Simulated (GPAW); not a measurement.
# ZrN (Fm-3m) in GPAW: further runs

One crystal, ZrN, is run at these levels: revPBE+D4, SCAN, MS2, PBE+U; tasks: equation of state, band structure.

Everything below comes from runs of GPAW 26.7.0. Logs are shortened: lines on timing, memory, paths and dates and some standing lists are left out, and cuts for length are marked. The log counts tension as positive stress, the text compression.

## Step 1: The crystal as given

Symmetry: Fm-3m, No. 225, cubic system. The conventional cell has a = 4.600 Å, b = 4.600 Å, c = 4.600 Å, α = 90.00°, β = 90.00°, γ = 90.00°. Zr (site symmetry m-3m) has 6 N at 2.30 Å as nearest neighbours. Around N (site symmetry m-3m) lie 6 Zr at 2.30 Å.

## Step 2: Equation of state, revPBE+D4

run.py

```python
from ase.calculators.mixing import SumCalculator
from ase.eos import EquationOfState
from ase.io import Trajectory
from ase.spacegroup import crystal
from ase.units import GPa
from dftd4.ase import DFTD4
from gpaw import GPAW, PW

# Zr 4b
# N 4a
atoms = crystal(['Zr', 'N'],
                basis=[[0.5, 0.0, 0.0],
                       [0.0, 0.0, 0.0]],
                spacegroup=225, setting=1,  # Fm-3m
                cellpar=[4.6, 4.6, 4.6, 90.0, 90.0, 90.0],
                primitive_cell=True)

traj = Trajectory('eos.traj', 'w')
volumes, energies = [], []
for x in [0.94, 0.96, 0.98, 1.0, 1.02, 1.04, 1.06]:
    a = atoms.copy()
    a.set_cell(atoms.cell * x**(1 / 3), scale_atoms=True)
    calc = GPAW(mode=PW(800),
                xc='revPBE',
                kpts={'size': (8, 8, 8), 'gamma': True},
                occupations={'name': 'fermi-dirac', 'width': 0.05},
                nbands=19,
                convergence={'density': 1e-05, 'energy': 1e-05},
                maxiter=150,
                txt=f'eos-{x:.2f}.txt')
    a.calc = SumCalculator([calc, DFTD4(method='revpbe')])
    energies.append(a.get_potential_energy())
    volumes.append(a.get_volume())
    p = -a.get_stress()[:3].mean() / GPa
    calc.write(f'eos-{x:.2f}.gpw')
    traj.write(a)
    print(f'{x:.2f} {volumes[-1]:10.4f} A^3 {energies[-1]:14.6f} eV {p:9.3f} GPa', flush=True)

v0, e0, B = EquationOfState(volumes, energies, eos='birchmurnaghan').fit()
print(f'V0 = {v0:.4f} A^3, E0 = {e0:.6f} eV, B0 = {B / GPa:.2f} GPa')
```

Potentials or basis: the program's PAW data sets (release 1.2.1) made for this functional, pw.

Run with:

```
> OMP_NUM_THREADS=1 python run.py
```

Standard output:

```text
__  _  _
 | _ |_)|_||  |
 |__||  | ||/\| - 26.7.0

Input parameters:
  mode=PW(ecut=800.0),
  convergence={'density': 1e-05, 'energy': 1e-05},
  kpts=MonkhorstPack(size=(8, 8, 8), gamma=True),
  maxiter=150,
  nbands=19,
  occupations=Occupations(name='fermi-dirac', width=0.05),
  xc=XC(name='revPBE')

Diagonalizing LCAO Hamiltonian
Converting LCAO to pw mode

              Zr

       N

Atoms  # Å, Bohr magnetons
|   | symbol |        x |        y |        z |    initial magnetic moments |
|---|--------|----------|----------|----------|-----------------------------|
| 0 |     Zr | 2.253048 | 2.253048 | 2.253048 | ( 0.0000,  0.0000,  0.0000) |
| 1 |      N | 0.000000 | 0.000000 | 0.000000 | ( 0.0000,  0.0000,  0.0000) |

Unit cell  # Å
| periodic |        x |        y |        z |  lengths |    angles |
|----------|----------|----------|----------|----------|-----------|
|      yes | 0.000000 | 2.253048 | 2.253048 | 3.186291 | 60.000000 |
|      yes | 2.253048 | 0.000000 | 2.253048 | 3.186291 | 60.000000 |
|      yes | 2.253048 | 2.253048 | 0.000000 | 3.186291 | 60.000000 |

Number of symmetries: 48
Symmetry operations  # r_c * U_cc + t_c -> r_c
|    | kind |            matrix            |
|----|------|------------------------------|
|  0 |  σ   |  1, 0, 0,  1, 0,-1,  1,-1, 0 |
|  1 |  C2  |  1, 0, 0,  1,-1, 0,  1, 0,-1 |
|  2 |  E   |  1, 0, 0,  0, 1, 0,  0, 0, 1 |
|  3 |  σ   |  1, 0, 0,  0, 0, 1,  0, 1, 0 |
|  4 |  C4  |  1, 0,-1,  1, 0, 0,  1,-1, 0 |
|  5 |  S6  |  1, 0,-1,  1,-1, 0,  1, 0, 0 |
|  6 |  σ   |  1, 0,-1,  0, 1,-1,  0, 0,-1 |
|  7 |  C3  |  1, 0,-1,  0, 0,-1,  0, 1,-1 |
|  8 |  S6  |  1,-1, 0,  1, 0, 0,  1, 0,-1 |
|  9 |  C4  |  1,-1, 0,  1, 0,-1,  1, 0, 0 |
| 10 |  C3  |  1,-1, 0,  0,-1, 1,  0,-1, 0 |
| 11 |  σ   |  1,-1, 0,  0,-1, 0,  0,-1, 1 |
| 12 |  σ   |  0, 1, 0,  1, 0, 0,  0, 0, 1 |
| 13 |  C4  |  0, 1, 0,  0, 1,-1, -1, 1, 0 |
| 14 |  C3  |  0, 1, 0,  0, 0, 1,  1, 0, 0 |
| 15 |  S6  |  0, 1, 0, -1, 1, 0,  0, 1,-1 |
| 16 |  C2  |  0, 1,-1,  1, 0,-1,  0, 0,-1 |
| 17 |  σ   |  0, 1,-1,  0, 1, 0, -1, 1, 0 |
| 18 |  S4  |  0, 1,-1,  0, 0,-1,  1, 0,-1 |
| 19 |  C4  |  0, 1,-1, -1, 1, 0,  0, 1, 0 |
| 20 |  C3  |  0, 0, 1,  1, 0, 0,  0, 1, 0 |
| 21 |  σ   |  0, 0, 1,  0, 1, 0,  1, 0, 0 |
| 22 |  S6  |  0, 0, 1,  0,-1, 1, -1, 0, 1 |
| 23 |  C4  |  0, 0, 1, -1, 0, 1,  0,-1, 1 |
| 24 |  S4  |  0, 0,-1,  1, 0,-1,  0, 1,-1 |
| 25 |  C3  |  0, 0,-1,  0, 1,-1,  1, 0,-1 |
| 26 |  C2  |  0, 0,-1,  0,-1, 0, -1, 0, 0 |
| 27 |  S6  |  0, 0,-1, -1, 0, 0,  0,-1, 0 |
| 28 |  S4  |  0,-1, 1,  1,-1, 0,  0,-1, 0 |
| 29 |  C4  |  0,-1, 1,  0, 0, 1, -1, 0, 1 |
| 30 |  C2  |  0,-1, 1,  0,-1, 0,  1,-1, 0 |
| 31 |  σ   |  0,-1, 1, -1, 0, 1,  0, 0, 1 |
| 32 |  C3  |  0,-1, 0,  1,-1, 0,  0,-1, 1 |
| 33 |  S6  |  0,-1, 0,  0, 0,-1, -1, 0, 0 |
| 34 |  S4  |  0,-1, 0,  0,-1, 1,  1,-1, 0 |
| 35 |  C2  |  0,-1, 0, -1, 0, 0,  0, 0,-1 |
| 36 |  C2  | -1, 1, 0,  0, 1, 0,  0, 1,-1 |
| 37 |  S6  | -1, 1, 0,  0, 1,-1,  0, 1, 0 |
| 38 |  S4  | -1, 1, 0, -1, 0, 1, -1, 0, 0 |
| 39 |  C3  | -1, 1, 0, -1, 0, 0, -1, 0, 1 |
| 40 |  S6  | -1, 0, 1,  0, 0, 1,  0,-1, 1 |
| 41 |  C2  | -1, 0, 1,  0,-1, 1,  0, 0, 1 |
| 42 |  C3  | -1, 0, 1, -1, 1, 0, -1, 0, 0 |
| 43 |  S4  | -1, 0, 1, -1, 0, 0, -1, 1, 0 |
| 44 |  C2  | -1, 0, 0,  0, 0,-1,  0,-1, 0 |
| 45 |  i   | -1, 0, 0,  0,-1, 0,  0, 0,-1 |
| 46 |  σ   | -1, 0, 0, -1, 1, 0, -1, 0, 1 |
| 47 |  C2  | -1, 0, 0, -1, 0, 1, -1, 1, 0 |

BZ-sampling:
  Number of BZ points: 512
  Number of IBZ points: 29

  Monkhorst-Pack size: [8, 8, 8]
  Monkhorst-Pack shift: [0.0625, 0.0625, 0.0625]

K-points  # in reciprocal-cell coordinates
|     |                                coordinates |     weight |
|-----|--------------------------------------------|------------|
|   0 | (  0.00000000,   0.00000000,   0.00000000) | 0.00195312 |
|   1 | (  0.12500000,   0.12500000,   0.00000000) | 0.01171875 |
|   2 | (  0.12500000,   0.12500000,   0.12500000) | 0.01562500 |
|   3 | (  0.25000000,   0.12500000,   0.12500000) | 0.02343750 |
|   4 | (  0.25000000,   0.25000000,   0.00000000) | 0.01171875 |
|   5 | (  0.25000000,   0.25000000,   0.12500000) | 0.04687500 |
|   6 | (  0.25000000,   0.25000000,   0.25000000) | 0.01562500 |
|   7 | (  0.37500000,   0.25000000,  -0.37500000) | 0.04687500 |
|   8 | (  0.37500000,   0.25000000,   0.12500000) | 0.04687500 |
|   9 | (  0.37500000,   0.25000000,   0.25000000) | 0.04687500 |
| ... |                                            |            |
|  28 | (  0.50000000,   0.50000000,   0.50000000) | 0.00781250 |

Plane wave coefficients: 1211
Cutoff: 800.0 eV

Spin-components: 1 (collinear spins)
Bands:           19
Projectors:      11
Spin-degeneracy: 2
Datatype:        complex128

Parallelization:
  kpt:    1
  domain: 1
  band:   1

Density:
  Valence electrons: 17.0
  Components: 1
  Grid points: [21 21 21]
  Charge: 0.0  # |e|

Potential:
  Grid points: [21 21 21]

species:
  Zr:
    name:    Zirconium
    Z:       40.0
    valence: 12
    core:    28
    charge:  0.0  # [|e|]
    compensation charges:
      type: gauss
      rc: 0.40  # [Å]
      lmax: 2
    cutoffs:
      filter: 2.39  # [Å]
      core: 1.59  # [Å]
    projectors
    | kind |    occ | energy [eV] | rcut [Å] |
    |------|--------|-------------|----------|
    |   4s |  2.000 |     -54.468 |    1.323 |
    |   5s |  2.000 |      -4.393 |    1.323 |
    |   4p |  6.000 |     -32.460 |    1.334 |
    |   5p |  0.000 |      -1.451 |    1.334 |
    |   4d |  2.000 |      -3.567 |    1.244 |
    |    d |        |      23.644 |    1.244 |

    Using partial waves for Zr as LCAO basis

  N:
    name:    Nitrogen
    Z:       7.0
    valence: 5
    core:    2
    charge:  0.0  # [|e|]
    compensation charges:
      type: gauss
      rc: 0.18  # [Å]
      lmax: 2
    cutoffs:
      filter: 1.11  # [Å]
      core: 0.96  # [Å]
    projectors
    | kind |    occ | energy [eV] | rcut [Å] |
    |------|--------|-------------|----------|
    |   2s |  2.000 |     -18.619 |    0.603 |
    |   2p |  3.000 |      -7.035 |    0.529 |
    |    s |        |       8.592 |    0.603 |
    |    p |        |      20.177 |    0.529 |
    |    d |        |       0.000 |    0.577 |

    Using partial waves for N as LCAO basis

Reference energy: -99381.938492  # eV

eigensolver:
  PPCG
  Converge bands: occupied
  niter=2

density mixing:
  MSR1-Mixer
  Pratt-step length: 0.05
  Maximum mixing coefficient: 0.75
  Old densities: 10
  SVD Regularization: 0.005
  Good broyden scale: 1.0
  Trust region scale: 1.0
  Backstep threshold: 4.0
  History deletion threshold: 6.0
  Fourier metric: weight=20.0, sigma=0.015

occupation numbers:
  Fermi-Dirac:
    width: 0.0500  # eV

poisson solver:
  ecut: 6400.0  # eV

xc functional:
  name: revPBE with 2 nearest neighbor stencil

convergence criteria:
[... 6 lines left out ...]
|iter     | |      energy | eigst |  dens |
|---------|-|-------------|-------|-------|
|iter:   1| |  -20.377892 | +0.16 |       |
|iter:   2| |  -19.788761 | -1.83 | -0.89 |
|iter:   3| |  -18.471678 | -1.16 | -0.96 |
|iter:   4| |  -18.472969 | -2.90 | -1.64 |
|iter:   5| |  -18.478189 | -3.20 | -1.84 |
|iter:   6| |  -18.478028 | -4.72 | -2.89 |
|iter:   7| |  -18.478030c| -6.33 | -3.53 |
|iter:   8| |  -18.478033c| -7.01 | -4.00 |
|iter:   9| |  -18.478032c| -7.60c| -4.84 |
|iter:  10| |  -18.478032c| -8.63c| -5.77c|

Converged in 10 steps
Energy contributions relative to reference atoms: (reference = -99381.938492)

Energy contributions:
  Kinetic:          22.548399
  Coulomb:         -22.822946
  Zero:              0.390278
  External:          0.000000
  Xc:              -18.589078
  Entropy:          -0.009368
  Spinorbit:         0.000000
  ----------------------------
  Free energy:     -18.482716
  Extrapolated:    -18.478032

dipole moment: (-11.193308, -11.193308, -11.193308)  # |e|*Ang

Fermi level: 13.734
Eigenvalues  # (at kpt = [0.000, 0.000, 0.000])
| band index |      eig [eV] | occ [0-2] |
|------------|---------------|-----------|
|          0 |       -35.769 |     2.000 |
|        ... |               |           |
|          3 |       -13.343 |     2.000 |
|          4 |        -2.812 |     2.000 |
|          5 |        11.000 |     2.000 |
|          6 |        11.000 |     2.000 |
|          7 |        11.000 |     2.000 |
|          8 |        13.308 |     2.000 |
|          9 |        13.308 |     2.000 |
|         10 |        13.308 |     2.000 |
|         11 |        15.424 |     0.000 |
|         12 |        15.424 |     0.000 |
|         13 |        17.093 |     0.000 |
|         14 |        23.027 |     0.000 |
|         15 |        37.079 |     0.000 |
|         16 |        37.079 |     0.000 |
|         17 |        37.079 |     0.000 |
|         18 |        39.519 |     0.000 |

No gap
No difference between direct/indirect transitions

Stress tensor  # eV/Ang^3
|         x |         y |         z |
|-----------|-----------|-----------|
| -0.110951 | -0.000000 |  0.000000 |
| -0.000000 | -0.110951 |  0.000000 |
|  0.000000 |  0.000000 | -0.110951 |

# Writing to eos-0.94.gpw (mode='')
```

Wall time 95 s (1 thread of Intel Xeon Platinum 8488C (Sapphire Rapids), shared host); peak memory 0.26 GiB.

What came out:

* Equilibrium volume: 11.78 Å³/atom
* Bulk modulus: 254 GPa
* Pressure derivative of the bulk modulus: 4.3 (rough: it moves with the points fitted)

Energy against volume, from the lowest point:
| volume (Å³/atom) | energy (meV/atom) |
| --- | --- |
| 11.437 | 7.40 |
| 11.680 | 0.00 |
| 11.924 | 0.70 |
| 12.167 | 9.03 |
| 12.410 | 24.10 |
| 12.654 | 45.07 |
| 12.897 | 71.44 |

(Part 1 of 3 ends here.)
